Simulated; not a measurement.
RbScS₂, DFT, PBEsol, all-electron PAW with datasets made for the crystal, scalar-relativistic, run on 1 thread of Arm Neoverse V2 on a shared host.

The structure is an experimental refinement, used without relaxation. The listed cell was then made from it by scaling, straining or moving an atom.

Command: `dft run input.yaml --threads 1 --pin off --max-ram 4096MiB --backend cpu --events-out ev --progress --plain --runs-dir out`

```yaml
crystal:
  lattice:
    - [1.9582378339, 1.1529315604, 7.5671027333]
    - [-1.8716618657, 1.133782062, 7.5479532348]
    - [0.0267040319, -2.1734336225, 7.5409440319]
  atoms:
    - { symbol: Rb, position: [0.0, 0.0, 0.0] }
    - { symbol: Sc, position: [0.5, 0.5, 0.5] }
    - { symbol: S, position: [0.22811, 0.22811, 0.22811] }
    - { symbol: S, position: [0.77189, 0.77189, 0.77189] }
kpoints:
  mp_grid: { grid: [9, 9, 9] }
scf:
  occupations: { method: fermi_dirac, width: 0.01 }
hamiltonian:
  xc: pbesol
  pseudopotentials: { kind: all_electron, datasets: crystal }
output:
  forces: true
  stress: true
  eigenvalues: true
  efg: { contact_densities: true }
```

(1) How large is the problem that the program sets up?

(2) Estimate the wall time and the peak memory.

(3) And the same cell and mesh by frozen-core PAW, asked for forces, stress, eigenvalues, efg, write_density, write_potential, elf, on the same hardware?

Results:

(1) 365 irreducible k-points, 809 plane waves at Γ, 20 bands.

(2) 2.4 min of wall time for 10 SCF iterations, with a peak of 2 GiB. Times on shared machines scatter by tens of per cent.

(3) 56 s, peak memory 0.79 GiB.
